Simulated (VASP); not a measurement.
Runs of VASP 6.6.1 on ZrCu. Symmetry: Pm-3m, No. 221, cubic system. Conventional cell: a = 3.253 Å, b = 3.253 Å, c = 3.253 Å, α = 90.00°, β = 90.00°, γ = 90.00°. Zr (site symmetry m-3m) is surrounded by 8 Cu at 2.82 Å. Cu (site symmetry m-3m) is surrounded by 8 Zr at 2.82 Å. The cell comes from a database or a generator and needn't be the stable form of this composition.

```csv
task,level,cell,k mesh,cutoff (eV),smearing,gap on the mesh (eV),pressure (GPa),relaxed volume (Å³/atom)
single point,r2SCAN,as given,8 × 8 × 8,520,fermi-dirac 0.05 eV,none,0.2,-
relaxation of cell and atoms,SCAN,relaxed,8 × 8 × 8,600,methfessel-paxton 0.1 eV,none,0.0,17.06
relaxation of cell and atoms,r2SCAN+D4,relaxed,8 × 8 × 8,600,methfessel-paxton 0.1 eV,none,0.0,(a)
relaxation of the atoms,r2SCAN,"atoms relaxed from: atoms moved at random, drawn with an rms of 0.02 Å",6 × 6 × 6,520,methfessel-paxton 0.1 eV,none,0.3,-
relaxation of cell and atoms,r2SCAN,relaxed,8 × 8 × 8,600,methfessel-paxton 0.1 eV,none,0.0,17.27
```

Alike in all rows: potentials or basis VASP PAW PBE potentials, release 64 (Zr_sv, Cu); no spin polarisation.

**Question.** Fill in the values left out.

**Answer.** (a) 17.15.

Caveats: the PAW data sets were made with another functional, which shifts forces and pressure a little; pairwise dispersion overbinds metals, which lowers pressure and volume (some runs).

A k mesh can miss the band edges, and the runs leave out spin-orbit coupling on Zr.

A gap of «none» marks a metal or a gap under the smearing width.

Wall time of the runs with 2 atoms in the input: r2SCAN single point, 2.8 min; r2SCAN+D4 cell relaxation, 7.3 min; r2SCAN cell relaxation, 7.6 min; SCAN cell relaxation, 12 min; r2SCAN relaxation, 14 min. They ran on one MPI rank of AMD EPYC 7571. Launch command: `mpirun -np 1 vasp_std > vasp.out`. This isn't a like-for-like benchmark. The hosts were shared, so the times are rough.
